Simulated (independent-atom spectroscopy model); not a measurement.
Simulated without chemical shifts from Dirac-Slater cross sections, dipole angular factors and TPP-2M paths; analyser transmission is flat. The TPP-2M gap parameter is set to 0, which shortens the paths if the solid is an insulator. At this photon energy non-dipole terms are ignored and TPP-2M is extrapolated. Listed are full shells bound by more than 14 eV, with kinetic energy above 150 eV and area above 1 % of the strongest (a doublet is listed only if both partners pass the cuts on binding and kinetic energy, and then whole if its stronger partner passes 1 %); Auger lines and the 2s levels of N, O and F are left out, and shallow levels are bands in real solids. Conditions: photon energy 5414.7 eV, 45° between source and analyser; density 3.856 g/cm³.

Question: Every element of the compound shows at least one peak. Which elements are present, and in what ratio?

```csv
binding energy (eV),relative intensity
22.7,2.2
77.5,10.8
79.8,7.7
149.7,2.5
161.3,22.9
172.4,12.9
232.3,13.0
685.4,39.7
726.6,57.4
740.5,40.9
1003.0,100.0
1071.0,55.3
1211.0,47.2
1839.0,29.4
```

In this model the signal per atom, relative to the largest, is 1.00 for the peak at 1003.0, 0.588 for the peak at 1839.0, 0.132 for the peak at 685.4.

Answer: Cs₂SiF₆. Assignments: 22.7 Cs 5s, 77.5 Cs 4d5/2, 79.8 Cs 4d3/2, 149.7 Si 2s, 161.3 Cs 4p3/2, 172.4 Cs 4p1/2, 232.3 Cs 4s, 685.4 F 1s, 726.6 Cs 3d5/2, 740.5 Cs 3d3/2, 1003.0 Cs 3p3/2, 1071.0 Cs 3p1/2, 1211.0 Cs 3s, 1839.0 Si 1s. Intensity over signal per atom gives Cs 100.0/1.00 ≈ 100, Si 29.4/0.588 ≈ 50, F 39.7/0.132 ≈ 300, in the ratio 2 : 1 : 6.
